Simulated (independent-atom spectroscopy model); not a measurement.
# Data sheet for ScS from an independent-atom model

Density 3.711 g/cm³ (from a cell in the Crystallography Open Database); formula mass 77.0 g/mol; mass fractions Sc 58.4 %, S 41.6 %.

**Electron mean free paths.** Computed with TPP-2M (inelastic) and free-atom Dirac partial waves (elastic, transport); the effective attenuation length for overlayers is L = λ(1 − 0.738 ω) with albedo ω = λ/(λ + λ_tr). The TPP-2M gap parameter is set to 0, which shortens the paths if the solid is an insulator. Both formulas are extrapolated above 2 keV.

TPP-2M valence count per formula unit: 9; free-electron plasmon energy 19.0 eV.

```
energy (eV)  inelastic λ (nm)  elastic (nm)  transport (nm)  albedo  attenuation length (nm)
        100             0.515         0.263           0.606   0.459                    0.341
        700              1.64         0.769            5.31   0.236                     1.36
        796              1.81         0.832            6.35   0.222                     1.51
       1000              2.15         0.959            8.75   0.197                     1.84
       1470              2.91          1.23            15.4   0.159                     2.56
       2000              3.71          1.52            24.5   0.132                     3.35
       3000              5.17          2.03            46.0   0.101                     4.78
       8000              11.7          4.38             231   0.048                     11.3
```

**Core-loss edges.** Calculated core-loss signals from Born partial cross sections, each subshell integrated from its own tabulated edge; fine structure, white lines and giant resonances are missing. Listed are K, p, d and f edges from 35 to 3200 eV; where a pair is split by more than 0.35 of the window only the lower edge is given, and overlap of windows is ignored.

Conditions: 200 keV beam, collection semi-angle 20 mrad, window 50 eV.

```tsv
edge (eV)	assignment	relative intensity	cross section (b)
162	S L2,3	100.0	31900
399	Sc L2,3	19.0	6070
2472	S K	0.067	21.5
```

**Photoelectron survey.** Peak areas are calculated for a homogeneous solid (computed cross sections, dipole angular factors, TPP-2M paths, tabulated binding energies of the elements, no chemical shifts). The TPP-2M gap parameter is set to 0, which shortens the paths if the solid is an insulator. At this photon energy non-dipole terms are ignored and TPP-2M is extrapolated. Listed are full shells bound by more than 14 eV, with kinetic energy above 150 eV and area above 1 % of the strongest (a doublet is listed only if both partners pass the cuts on binding and kinetic energy, and then whole if its stronger partner passes 1 %); Auger lines and the 2s levels of N, O and F are left out, and shallow levels are bands in real solids.

Conditions: photon energy 5414.7 eV, 60° between source and analyser.

Peaks as binding energy (eV) (assignment, relative intensity): 28.3 (Sc 3p, 1.8), 51.1 (Sc 3s, 3.6), 162.5 (S 2p3/2, 2.1), 163.6 (S 2p1/2, 1.1), 230.9 (S 2s, 10.1), 398.7 (Sc 2p3/2, 9.8), 403.6 (Sc 2p1/2, 5.2), 498.0 (Sc 2s, 25.4), 2472.0 (S 1s, 100.0), 4492.0 (Sc 1s, 99.8).

**Photon attenuation.** Calculated by the mixture rule from the Elam, Ravel and Sieber tables (narrow beam).

```
hν (keV)  μ/ρ (cm²/g)  half-value layer (mm)  photo (%)  coherent (%)  incoherent (%)
   17.48        16.22                  0.115       96.7           2.5             0.8
    18.7        13.37                  0.140       96.2           2.8             0.9
      20        11.02                  0.170       95.7           3.1             1.2
      50       0.8782                   2.13       74.4           9.1            16.4
   59.54       0.5832                   3.20       65.1          10.2            24.7
     107       0.2159                   8.65       28.0           9.7            62.4
   140.5       0.1654                   11.3       15.5           7.6            76.9
     190       0.1346                   13.9        7.4           5.2            87.3
     200       0.1307                   14.3        6.5           4.9            88.6
     511      0.08422                   22.2        0.7           1.2            98.1
```
